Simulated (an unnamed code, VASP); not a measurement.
# Cross-check of GaN between VASP and the unnamed code

Aim: how closely do two programs agree when they are given the same cell, functional and k mesh? The cell is taken from a series of VASP runs on this material, whose earlier steps may have relaxed, scaled or displaced it; both programs get it as it stands. Other levels of theory on this material are compared in a session of their own.

Program: the unnamed code. Level of theory: plane waves, with VASP 6.6.1 beside it; band structure at r2SCAN, band structure at LDA, spin-orbit coupling and single point at LDA. Results are calculated unless marked as measured.

## (1) Set-up

It takes space group P6_3mc (No. 186, hexagonal). The conventional cell has a = 3.190 Å, b = 3.190 Å, c = 5.189 Å, α = 90.00°, β = 90.00°, γ = 120.00°. Nearest to Ga lie 4 N at 1.95 Å. Nearest to N lie 4 Ga at 1.95 Å. Farther neighbours and most contacts between anions are not listed.

## (2) the unnamed code: band structure, r2SCAN

The unnamed code runs on its default PAW (the set named soft_2) files.

The same path points are solved in both programs, so levels can be compared one by one.

Contents of input.yaml:

```yaml
crystal:
  lattice:
    - [3.19, 0.0, 0.0]
    - [-1.595, 2.7626210381, 0.0]
    - [0.0, 0.0, 5.189]
  atoms:
    - { symbol: Ga, position: [0.3333333333, 0.6666666667, 0.5] }
    - { symbol: Ga, position: [0.6666666667, 0.3333333333, 0.0] }
    - { symbol: "N", position: [0.3333333333, 0.6666666667, 0.875] }
    - { symbol: "N", position: [0.6666666667, 0.3333333333, 0.375] }
hamiltonian:
  xc: r2scan
  pseudopotentials: { kind: paw }
kpoints:
  mp_grid: { grid: [8, 8, 4] }
  band_path:
    path:
      - [0.0, 0.0, 0.0]
      - [0.16667, 0.0, 0.0]
      - [0.33333, 0.0, 0.0]
      - [0.5, 0.0, 0.0]
      - [0.46296, 0.07407, 0.0]
      - [0.40741, 0.18519, 0.0]
      - [0.35185, 0.2963, 0.0]
      - [0.2963, 0.2963, 0.0]
      - [0.18519, 0.18519, 0.0]
      - [0.07407, 0.07407, 0.0]
      - [0.0, 0.0, 0.0]
      - [0.0, 0.0, 0.16667]
      - [0.0, 0.0, 0.33333]
      - [0.0, 0.0, 0.5]
      - [0.11111, 0.0, 0.5]
      - [0.33333, 0.0, 0.5]
      - [0.5, 0.0, 0.5]
      - [0.46296, 0.07407, 0.5]
      - [0.40741, 0.18519, 0.5]
      - [0.35185, 0.2963, 0.5]
      - [0.2963, 0.2963, 0.5]
      - [0.18519, 0.18519, 0.5]
      - [0.07407, 0.07407, 0.5]
      - [0.5, 0.0, 0.5]
      - [0.5, 0.0, 0.33333]
      - [0.5, 0.0, 0.16667]
      - [0.5, 0.0, 0.0]
      - [0.33333, 0.33333, 0.11111]
      - [0.33333, 0.33333, 0.27778]
      - [0.33333, 0.33333, 0.5]
    npoints: 1
scf:
  occupations: { method: gaussian, width: 0.03 }
  n_extra_bands: 8
output:
  forces: true
  stress: true
  eigenvalues: true
```

Command:

```sh
$ dft run input.yaml --threads 2 --pin off --max-ram 4608MiB --backend cpu --events-out ev --progress --plain --runs-dir out
```

Numbers of over 12 decimals in the logs are rounded to 6 here.

The log of the run:

```text
scf.n_extra_bands = 8 over 18 filled bands (N_el = 36.0): the run solves 26 bands
Engine: dft, aarch64-unknown-linux-gnu
Pseudopotentials: kind: paw
Pseudopotential: Ga, paw, valence charge 13, recommended cutoff 500 eV (meta_gga), Ga.paw
Pseudopotential: N, paw, valence charge 5, recommended cutoff 500 eV (meta_gga), N.paw
Functional definition: r2SCAN
  parameter k0 = 0.174
  parameter k1 = 0.065
  parameter a1 = 4.9479
  exchange = r2scan_x(k0 = k0, k1 = k1, a1 = a1)
  correlation = r2scan_c
Crystal: 4 atoms, lattice volume = 45.729 Å³
Basis set: ecut = 500 eV, 1141 PW (Γ), exchange–correlation on 96×96×160 points (64 copies of the dense FFT grid, shifted against one another)
Bands: 26, of which v1, the nominal top of the filled ones, is band 18 counted from 1 (17 counted from 0)
Symmetry: 12 space group operations
Space group: P63mc (ITA 186), of the structure as read, at distance tolerance 3.6e-5 Å
k-points: 30 of 256 (time reversal used)
Non-local potential: Ga, projectors of the file, l = 0: 2, l = 1: 2, l = 2: 3, l = 3: 1
Non-local potential: N, projectors of the file, l = 0: 2, l = 1: 2, l = 2: 1
PAW form: soft (Blöchl's): semilocal exchange-correlation on the pseudo side does not see the compensation charge
PAW frozen core: Ga, regenerated for the run's functional (the file was generated under x = pbe(κ = 0.804, μ = 0.219515), c = pbe(β = 0.066725))
PAW frozen core: N, regenerated for the run's functional (the file was generated under x = pbe(κ = 0.804, μ = 0.219515), c = pbe(β = 0.066725))
PAW one-centre angular grid: Ga, 590 points (default); XC on 160 Gauss nodes
PAW one-centre angular grid: N, 302 points (default); XC on 160 Gauss nodes
Initial density: superposition of atomic densities (neutral atoms: chi_scale 0, normalization atom), corrected by the library's trained network
Initial wavefunctions: pseudopotential atomic-orbital guess
Functional: x = r2scan, c = r2scan; τ floored in thin density (d = 2e-4 eV/Å³)
SCF iter   1: F=—  HF=-8352.709915 eV  |F-HF|=—  |Δ(HF+E_count)|=         —  Δρ=1.25e-2  dr2=2.66e-2  dr2_τ=1.88e-1  ethr=1.77e-3  ⟨swp⟩=5.3  Hψ=3144  notcnv=0  defer=17
preconditioner: auto → Resta (q_TF=auto, 2.622 Å⁻¹)  ε∞=3.7  [insulator: Δε(μ)=2.265 eV  Ē_g=19.913 eV  σ=0.030 eV  W_gap=1.00  n_scr=22 (ndim 8)  ℏωp=32.9 eV  f_vac=0.008  D(μ)=0.00/eV (n_scr^D=0)  ε∞_Penn≈3.7]
SCF iter   2: F=—  HF=-8352.772310 eV  |F-HF|=—  |Δ(HF+E_count)|=   6.24e-2  Δρ=5.76e-3  dr2=9.21e-3  dr2_τ=3.07e-4  ethr=7.40e-5  ⟨swp⟩=2.0  Hψ=1720  notcnv=0  defer=81
SCF iter   3: F=—  HF=-8352.771820 eV  |F-HF|=—  |Δ(HF+E_count)|=   4.90e-4  Δρ=3.62e-3  dr2=2.48e-3  dr2_τ=9.11e-5  ethr=2.56e-5  ⟨swp⟩=3.0  Hψ=1334  notcnv=0  defer=81
SCF iter   4: F=—  HF=-8352.771863 eV  |F-HF|=—  |Δ(HF+E_count)|=   4.31e-5  Δρ=2.71e-4  dr2=1.86e-5  dr2_τ=1.04e-5  ethr=6.88e-6  ⟨swp⟩=2.3  Hψ=1049  notcnv=0  defer=81
SCF iter   5: F=—  HF=-8352.771884 eV  |F-HF|=—  |Δ(HF+E_count)|=   2.12e-5  Δρ=1.33e-4  dr2=3.74e-6  dr2_τ=4.62e-7  ethr=5.18e-8  ⟨swp⟩=2.0  Hψ=1218  notcnv=0  defer=81
SCF iter   6: F=—  HF=-8352.771888 eV  |F-HF|=—  |Δ(HF+E_count)|=   4.53e-6  Δρ=4.51e-5  dr2=9.41e-7  dr2_τ=4.25e-8  ethr=1.04e-8  ⟨swp⟩=2.7  Hψ=1239  notcnv=0  defer=81
SCF iter   7: F=—  HF=-8352.771888 eV  |F-HF|=—  |Δ(HF+E_count)|=   1.09e-7  Δρ=1.51e-5  dr2=1.01e-7  dr2_τ=8.15e-9  ethr=2.61e-9  ⟨swp⟩=2.2  Hψ=1125  notcnv=0  defer=81
SCF iter   8: F=-8352.771888 eV  HF=-8352.771888 eV  |F-HF|=1.51e-8  |Δ(HF+E_count)|=   1.45e-8  Δρ=7.59e-6  dr2=2.56e-8  dr2_τ=5.23e-10  ethr=2.78e-10  ⟨swp⟩=7.4  Hψ=2764  notcnv=0
SCF 1 converged in 8 iterations: F = -8352.771888 eV  dr2 = 2.56e-8
  greatest PAW one-centre occupation: 0.995 electrons in one spin orbital (limit 2), on the Ga atom at site 0 (counted from 0), in its partial waves of l = 2
NSCF: frozen V_eff on 30 k-points
SCF converged after 8 iterations
Free energy (F): -8352.771888 eV
Harris-Foulkes:  -8352.771888 eV  (|F-HF|=1.51e-8)
Internal energy: -8352.771888 eV  (E = F + TS)
E sigma→0 (E₀):  -8352.771888 eV
Fermi energy:    10.565954 eV
--- Per-component energies (eV) ---
  E_band       = -32.277028
  E_kinetic    = 493.905091
  E_local      = -3912.368328  (includes V_loc(G=0)·N_el)
  E_nonlocal   = 952.939080
  E_hartree    = 1804.798777
  E_xc         = -243.371828
  E_vxc        = -287.021735  (∫ρ·V_xc dr)
  E_paw        = -4274.800825  (= ΣΔE_a)
  E_vpaw       = -905.005757  (= ΣTr[D̂ρ^β])
  E_aug_tail   = -0.000040  (compensation charges beyond the density's cutoff)
  E_vtau       = 15.674134  (kinetic-family band-sum trace: ∫τ·v_τ [+ j·A + Jᵃ·Aᵃ] dr)
  E_ewald      = -3172.508547
  E_core_change = -1.365269  (= ΣΔE_core)
  E_smearing   = -0.000000  (= −TS)
  E_closure    = 0.000000  (closes the sum)
  Σ components = -8352.771888   (vs F -8352.771888, Δ=0.00e0)
--- Forces (eV/Å), atoms counted from 1 ---
  atom   1  Ga    -0.00000000     0.00000000    -0.12468348
  atom   2  Ga     0.00000000    -0.00000000    -0.12468348
  atom   3  N      0.00000000     0.00000000     0.12469761
  atom   4  N     -0.00000000    -0.00000000     0.12469761
  max |Σ_I F_I| component: 2.83e-5 eV/Å
--- Stress (GPa, compression-positive) ---
       -1.518992       0.000000       0.000000
        0.000000      -1.518992       0.000000
        0.000000       0.000000      -0.106080
  P = ⅓ Tr σ = -1.0480 GPa (-10.480 kbar)
--- Band table (eV; the first three rows and the last of 30) ---
  k-point 0: bands = [... 14 lower, 8.3394, 9.3517, 9.4136, 9.4136, 11.7180, 14.2088, 19.3443, 19.9637, ... 4 higher]
  k-point 1: bands = [... 14 lower, 8.4900, 8.4900, 9.2496, 9.2496, 12.9255, 14.3080, 18.9313, 19.6851, ... 4 higher]
  k-point 2: bands = [... 14 lower, 8.8631, 8.8631, 8.8631, 8.8631, 14.1452, 14.1452, 18.5918, 18.5918, ... 4 higher]
  k-point 29: bands = [... 14 lower, 5.4432, 5.4432, 7.8437, 7.8437, 15.9966, 15.9966, 17.7090, 17.7090, ... 4 higher]
```

The job ended after 6.8 s (2 threads of Arm Neoverse V2, shared host; peak memory 0.43 GiB).

The column dr2 measures how far the density is from self-consistency, as an energy; F and HF (Harris–Foulkes) agree once it is small.

## (3) VASP: band structure, r2SCAN

The same cell, functional, mesh and smearing now go to VASP, with its own data sets and cutoff.

Lines of VASP's logs that name or quote its potential files are left out.

Contents of INCAR:

```
SYSTEM = GaN
PREC = Accurate
ENCUT = 460
EDIFF = 1E-06
NELM = 100
ISMEAR = 0
SIGMA = 0.03
LREAL = .FALSE.
ALGO = Normal
METAGGA = R2SCAN
LASPH = .TRUE.
NBANDS = 32
LORBIT = 11
LWAVE = .FALSE.
LCHARG = .FALSE.
KPAR = 8
```

Contents of POSCAR:

```
GaN
1.0
    3.1900000000      0.0000000000      0.0000000000
   -1.5950000000      2.7626210381      0.0000000000
    0.0000000000      0.0000000000      5.1890000000
Ga N
2 2
Direct
    0.3333333333      0.6666666667      0.5000000000
    0.6666666667      0.3333333333      0.0000000000
    0.3333333333      0.6666666667      0.8750000000
    0.6666666667      0.3333333333      0.3750000000
```

Contents of KPOINTS:

```
Automatic mesh
0
Gamma
8 8 4
0 0 0
```

Contents of KPOINTS_OPT:

```
Line mode
10
Line-mode
Reciprocal
  0.00000000   0.00000000   0.00000000 GAMMA
  0.50000000   0.00000000   0.00000000 M

  0.50000000   0.00000000   0.00000000 M
  0.33333333   0.33333333   0.00000000 K

  0.33333333   0.33333333   0.00000000 K
  0.00000000   0.00000000   0.00000000 GAMMA

  0.00000000   0.00000000   0.00000000 GAMMA
  0.00000000   0.00000000   0.50000000 A

  0.00000000   0.00000000   0.50000000 A
  0.50000000   0.00000000   0.50000000 L

  0.50000000   0.00000000   0.50000000 L
  0.33333333   0.33333333   0.50000000 H

  0.33333333   0.33333333   0.50000000 H
  0.00000000   0.00000000   0.50000000 A

  0.50000000   0.00000000   0.50000000 L
  0.50000000   0.00000000   0.00000000 M

  0.33333333   0.33333333   0.00000000 K
  0.33333333   0.33333333   0.50000000 H
```

Potentials, in the order of the species: Ga_d and N (PBE family, release 64).

Command:

```sh
$ mpirun -np 8 vasp_std
```

The log of the run:

```text
[banner, memory and clock lines left out]
running    8 mpi-ranks, on    1 nodes
 distrk:  each k-point on    1 cores,    8 groups
 distr:  one band on    1 cores,    1 groups

 POSCAR found type information on POSCAR GaN
 POSCAR found :  2 types and       4 ions
|                                                                             |
|           W    W    AA    RRRRR   N    N  II  N    N   GGGG   !!!           |
|           W    W   A  A   R    R  NN   N  II  NN   N  G    G  !!!           |
|           W    W  A    A  R    R  N N  N  II  N N  N  G       !!!           |
|           W WW W  AAAAAA  RRRRR   N  N N  II  N  N N  G  GGG   !            |
|           WW  WW  A    A  R   R   N   NN  II  N   NN  G    G                |
|           W    W  A    A  R    R  N    N  II  N    N   GGGG   !!!           |
|                                                                             |
|     For optimal performance we recommend to set                             |
|       NCORE = 2 up to number-of-cores-per-socket                            |
|     NCORE specifies how many cores store one orbital (NPAR=cpu/NCORE).      |
|     This setting can greatly improve the performance of VASP for DFT.       |
|     The default, NCORE=1 might be grossly inefficient on modern             |
|     multi-core architectures or massively parallel machines. Do your        |
|     Unfortunately you need to use the default for GW and RPA                |
|     calculations (for HF NCORE is supported but not extensively tested      |
|     yet).                                                                   |
|                                                                             |

|                                                                             |
|               ----> ADVICE to this user running VASP <----                  |
|                                                                             |
|     You enforced a specific xc type in the INCAR file but a different       |
|     [... a line on the potential file left out ...]
|     I HOPE YOU KNOW WHAT YOU ARE DOING!                                     |
|                                                                             |

 LDA part: xc-table for (None), standard interpolation
 POSCAR, INCAR and KPOINTS ok, starting setup
 FFT: planning ... GRIDC
 FFT: planning ... GRID_SOFT
 FFT: planning ... GRID
 WAVECAR not read
 entering main loop
       N       E                     dE             d eps       ncg     rms          rms(c)
DAV:   1     0.266279825572E+03    0.26628E+03   -0.15688E+04  2344   0.201E+03
DAV:   2    -0.134670338999E+02   -0.27975E+03   -0.25571E+03  1968   0.480E+02
DAV:   3    -0.524287979926E+02   -0.38962E+02   -0.38354E+02  2304   0.125E+02
DAV:   4    -0.536134856960E+02   -0.11847E+01   -0.11836E+01  2128   0.246E+01
DAV:   5    -0.536325147611E+02   -0.19029E-01   -0.19028E-01  2384   0.312E+00    0.101E+01
DAV:   6    -0.436020301896E+02    0.10030E+02   -0.50307E+00  3096   0.405E+01    0.305E+00
DAV:   7    -0.437943939438E+02   -0.19236E+00   -0.14527E+00  2016   0.775E+00    0.267E+00
DAV:   8    -0.438145617180E+02   -0.20168E-01   -0.49505E-02  2880   0.367E+00    0.752E-01
DAV:   9    -0.438153443363E+02   -0.78262E-03   -0.24443E-02  2560   0.177E+00    0.164E-01
DAV:  10    -0.438154359649E+02   -0.91629E-04   -0.22307E-03  2536   0.372E-01    0.519E-02
DAV:  11    -0.438155844689E+02   -0.14850E-03   -0.23261E-04  2408   0.133E-01    0.170E-02
DAV:  12    -0.438155790403E+02    0.54286E-05   -0.39832E-05  2288   0.731E-02    0.999E-03
DAV:  13    -0.438155758602E+02    0.31800E-05   -0.47040E-06  2288   0.127E-02    0.953E-03
DAV:  14    -0.438155760814E+02   -0.22114E-06   -0.67235E-07  1568   0.723E-03
   1 F= -.43815576E+02 E0= -.43815576E+02  d E =-.101521E-17
 Start KPOINTS_OPT (optional k-point list driver)
k-point batch [1-30\90]
       N       E                     dE             ncg
DAV:   1     0.359991881348E+04   -0.24041E+05     2416
DAV:   2    -0.450115905501E+04   -0.81011E+04     1936
DAV:   3    -0.558998192300E+04   -0.10888E+04     2288
DAV:   4    -0.562198937323E+04   -0.32007E+02     2128
DAV:   5    -0.562245896333E+04   -0.46959E+00     2376
DAV:   6    -0.562247852074E+04   -0.19557E-01     2608
DAV:   7    -0.562247896365E+04   -0.44290E-03     2536
DAV:   8    -0.562247897026E+04   -0.66115E-05     1768
DAV:   9    -0.562247897076E+04   -0.50646E-06     1600
[...]
k-point batch [61-90\90]
       N       E                     dE             ncg
DAV:   1     0.378306374302E+04   -0.33965E+05     2368
DAV:   2    -0.453965479129E+04   -0.83227E+04     1936
DAV:   3    -0.567560298801E+04   -0.11359E+04     2304
DAV:   4    -0.570825053669E+04   -0.32648E+02     2200
DAV:   5    -0.570873052290E+04   -0.47999E+00     2320
DAV:   6    -0.570875102883E+04   -0.20506E-01     2624
DAV:   7    -0.570875155617E+04   -0.52734E-03     2472
DAV:   8    -0.570875156521E+04   -0.90490E-05     1920
DAV:   9    -0.570875156585E+04   -0.63706E-06     1512
```

Hardware: 8 MPI ranks of Intel Xeon Platinum 8375C at 2.90GHz (Ice Lake), shared host.

From OUTCAR (step 3):

```text
ion  position               nearest neighbor table
   1  0.333  0.667  0.500-   3 1.95   4 1.95   4 1.95   4 1.95
   2  0.667  0.333  0.000-   4 1.95   3 1.95   3 1.95   3 1.95
   3  0.333  0.667  0.875-   1 1.95   2 1.95   2 1.95   2 1.95
   4  0.667  0.333  0.375-   2 1.95   1 1.95   1 1.95   1 1.95

  LATTYP: Found a hexagonal cell.
 ALAT       =     3.1900000000
 C/A-ratio  =     1.6266457680

 Subroutine GETGRP returns: Found 12 space group operations
 (whereof  6 operations were pure point group operations)

The static configuration has the point symmetry C_3v.
 The point group associated with its full space group is C_6v.

 Found     30 irreducible k-points:

   k-points           NKPTS =     30   k-points in BZ     NKDIM =     30   number of bands    NBANDS=     32

   dimension x,y,z NGX =    24 NGY =   24 NGZ =   36
   dimension x,y,z NGXF=    48 NGYF=   48 NGZF=   72

   ENCUT  =  460.0 eV  33.81 Ry    5.81 a.u.   5.58  5.58  9.07*2*pi/ulx,y,z

   NELECT =      36.0000    total number of electrons

 k-points in reciprocal lattice and weights: Automatic mesh
   0.00000000  0.00000000  0.00000000       0.004
   0.12500000  0.00000000  0.00000000       0.023
   0.25000000  0.00000000  0.00000000       0.023
   0.37500000  0.00000000  0.00000000       0.023
   0.50000000  0.00000000  0.00000000       0.012
   0.12500000  0.12500000  0.00000000       0.023
   0.25000000  0.12500000  0.00000000       0.047
   0.37500000  0.12500000  0.00000000       0.047
   0.25000000  0.25000000  0.00000000       0.023
[...]
0.25000000  0.25000000  0.50000000       0.023
   0.37500000  0.25000000  0.50000000       0.023

 average (electrostatic) potential at core
       1 -68.2913       2 -68.2913       3 -64.9554       4 -64.9554

 E-fermi :   5.2226

 k-point     1 :       0.0000    0.0000    0.0000
  band No.  band energies     occupation
    ...
     14       3.9794      2.00000
     15       3.9794      2.00000
     16       4.9900      2.00000
     17       5.0515      2.00000
     18       5.0515      2.00000
     19       7.3493      0.00000
     20       9.8273      0.00000
     21      14.9799      0.00000
     22      15.5922      0.00000
     23      15.5923      0.00000
    ...

 k-point     2 :       0.1250    0.0000    0.0000
  band No.  band energies     occupation
    ...
     14       2.9201      2.00000
     15       3.6626      2.00000
     16       3.8953      2.00000
     17       4.8293      2.00000
     18       4.9129      2.00000
     19       8.4038      0.00000
     20      10.7035      0.00000
     21      14.3169      0.00000
     22      14.8576      0.00000
     23      15.9807      0.00000
    ...

 k-point     3 :       0.2500    0.0000    0.0000
  band No.  band energies     occupation
    ...
     14       0.9891      2.00000
     15       2.1403      2.00000
     16       3.0082      2.00000
     17       4.3028      2.00000
     18       4.5529      2.00000
     19       9.7995      0.00000
     20      11.5388      0.00000
     21      12.9782      0.00000
     22      14.2198      0.00000
     23      15.9683      0.00000
    ...

  Total       -0.3738079     -0.3738079      0.0170742      0.0000000      0.0000000      0.0000000
  in kB      -13.0967471    -13.0967471      0.5982128      0.0000000      0.0000000      0.0000000
  external PRESSURE =      -8.5317604 kB  Pullay stress =       0.0000000 kB

  energy-cutoff  :      460.00
  volume of cell :       45.73
      direct lattice vectors                 reciprocal lattice vectors
     3.190000000  0.000000000  0.000000000     0.313479624  0.180987545  0.000000000
    -1.595000000  2.762621038  0.000000000     0.000000000  0.361975090  0.000000000
     0.000000000  0.000000000  5.189000000     0.000000000  0.000000000  0.192715359

 POSITION                                       TOTAL-FORCE (eV/Angst)
 -----------------------------------------------------------------------------------
     -0.00000      1.84175      2.59450        -0.000000      0.000000     -0.134648
      1.59500      0.92087      0.00000         0.000000     -0.000000     -0.134648
     -0.00000      1.84175      4.54038         0.000000      0.000000      0.134648
      1.59500      0.92087      1.94588         0.000000      0.000000      0.134648
 -----------------------------------------------------------------------------------
    total drift:                                0.000002      0.000003     -0.049151

  FREE ENERGIE OF THE ION-ELECTRON SYSTEM (eV)
  ---------------------------------------------------
  free  energy   TOTEN  =       -43.8155760814 eV

  energy  without entropy=      -43.8155760814  energy(sigma->0) =      -43.81557608

 total charge
# of ion       s       p       d       tot
------------------------------------------
    1        0.754   0.875  10.191  11.820
    2        0.754   0.875  10.191  11.820
    3        1.236   2.527   0.000   3.764
    4        1.236   2.527   0.000   3.764
--------------------------------------------------
tot          3.980   6.806  20.382  31.168

[... 3 further parts left out ...]
```

The run ends at a pressure of -0.85 GPa, with forces up to 0.13 eV/Å.

[end of part 1 of 2]

[Lines on the potential files, build, host, timing and source positions are cut from VASP's logs without a mark.]

[Logs are printed without paths, hosts, clocks, repeated set-up lines and the standing remarks that a program may print on its own settings, such as how far it seeks lower states.]

[Hosts, paths, dates, database ids (printed as entryN), source tags and the programs' standing remarks are cut or masked in the printed files.]
